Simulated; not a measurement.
Ti$_{2}$AlC: a vibration from a frozen displacement

Level of theory: DFT PBEsol, scalar-relativistic, plane waves, PAW. Settings: plane waves to 420 eV, k-mesh 18×18×4 (Γ-centred), Gaussian smearing 0.15 eV. No spin polarisation. Energies are free energies at this smearing, counted from the undisturbed cell; pressure is positive in compression.

The undisturbed cell (relaxed at this level; it needn't be the usual structure):

```yaml
crystal:
  lattice:
    - [3.03791, 0.00000, 0.00000]
    - [-1.51895, 2.63091, 0.00000]
    - [0.00000, 0.00000, 13.63650]
  atoms:
    - { symbol: Ti, position: [0.33333, 0.66667, 0.08328] }
    - { symbol: Ti, position: [0.66667, 0.33333, 0.58328] }
    - { symbol: Ti, position: [0.66667, 0.33333, 0.91672] }
    - { symbol: Ti, position: [0.33333, 0.66667, 0.41672] }
    - { symbol: Al, position: [0.33333, 0.66667, 0.75000] }
    - { symbol: Al, position: [0.66667, 0.33333, 0.25000] }
    - { symbol: C, position: [0.00000, 0.00000, 0.00000] }
    - { symbol: C, position: [0.00000, 0.00000, 0.50000] }
```

Atom 7 (C) is moved by x along the Cartesian unit vector (-0.500, -0.866, 0.000); the cell and all other atoms stay fixed. The cell's volume is 108.99 Å³; the moved atoms weigh 12.011 u together and the others 257.442 u. Some rows repeat others by symmetry and weren't run.

```
  x (Å)  ΔE (meV/cell) total force on the moved atoms along the move (eV/Å) pressure (GPa)
-0.6000        3056.64                                                9.7375          9.6501
-0.5250        2363.71                                                8.7346          7.5179
-0.4500        1748.61                                                7.6478          5.5952
-0.3750        1219.30                                                6.4532          3.9218
-0.3000         782.14                                                5.1973          2.5259
-0.2250         440.47                                                3.9104          1.4258
-0.1500         195.89                                                2.6106          0.6340
-0.0750          48.99                                                1.3062          0.1569
 0.0000           0.00                                                0.0000         -0.0025
 0.0750          48.99                                               -1.3062          0.1569
 0.1500         195.89                                               -2.6106          0.6340
 0.2250         440.47                                               -3.9104          1.4258
 0.3000         782.14                                               -5.1973          2.5259
 0.3750        1219.30                                               -6.4532          3.9218
 0.4500        1748.61                                               -7.6478          5.5952
 0.5250        2363.71                                               -8.7346          7.5179
 0.6000        3056.64                                               -9.7375          9.6501
```

**Question.** What frequency belongs to this motion?

**Answer.** The force constant is k = −dF/dx = 17.416 eV/Å², from the parabola through x = -0.0750, 0 and 0.0750. In every cell the moved atoms swing against the rest, so the mass is μ = m₁m₂/(m₁ + m₂) = 11.476 u, and ν̃ = 521.5 cm⁻¹ × √(|k|/μ) = 642 cm⁻¹. The pattern needn't be a normal mode: ν̃² is then a weighted mean of the squared nonzero frequencies at the zone centre of this cell, so it lies between the lowest and the highest of them.

**Question.** How far does the harmonic law reach?

**Answer.** At x = -0.600 Å, kx²/2 = 3134.88 meV against the computed 3056.64 meV (-2.5 %): the well is still close to harmonic there.

**Question.** The pressure changes with x². What does that say about the frequency under compression?

**Answer.** With E = k(V)x²/2, k ∝ V^(−2γ) and x scaling with the cell as V^(1/3), P − P0 = −∂E/∂V = (2γ − 2/3) ΔE/V. At x = 0.1500 Å, V(P − P0) = 108.99 × 0.63651 / 160.2 eV = 432.99 meV and ΔE = 195.89 meV, so γ = 1/3 + V(P − P0)/(2ΔE) = 1.44. This is the Grüneisen parameter of the motion under uniform scaling of the cell: shrinking the cell evenly by 1 % in volume raises the frequency by about 1.44 %.

In a metal these slopes depend on the k mesh and the smearing.

Cost: 9 runs of about 6.3 core-minutes in all, on AMD EPYC 9R45 (Zen 5) (shared hosts).

The stiffness of this motion comes from the Ti-C bonds. Carbon sits in an octahedron of titanium, held by covalent Ti 3d-C 2p overlap with an ionic contribution, and its low mass then lifts the frequency to 642 cm⁻¹. Because every carbon in the layer moves together, distances within that layer don't change and contribute no direct restoring force.

The slight softening at large x has a symmetry reason: the layer slides along a lattice vector, so its energy is periodic and the force must fall back to zero halfway to the next equivalent position. This doesn't conflict with the positive Grüneisen parameter, since uniform compression shortens all the Ti-C bonds at once and stiffens them.

Carbon occupies inversion centres, so its zone-centre vibrations are odd and Raman-inactive; the value shouldn't be matched to a first-order Raman line. Moving one carbon layer alone also leaves open the splitting between in-phase and out-of-phase motion of the two layers, which is probably small given the metal layers between them.
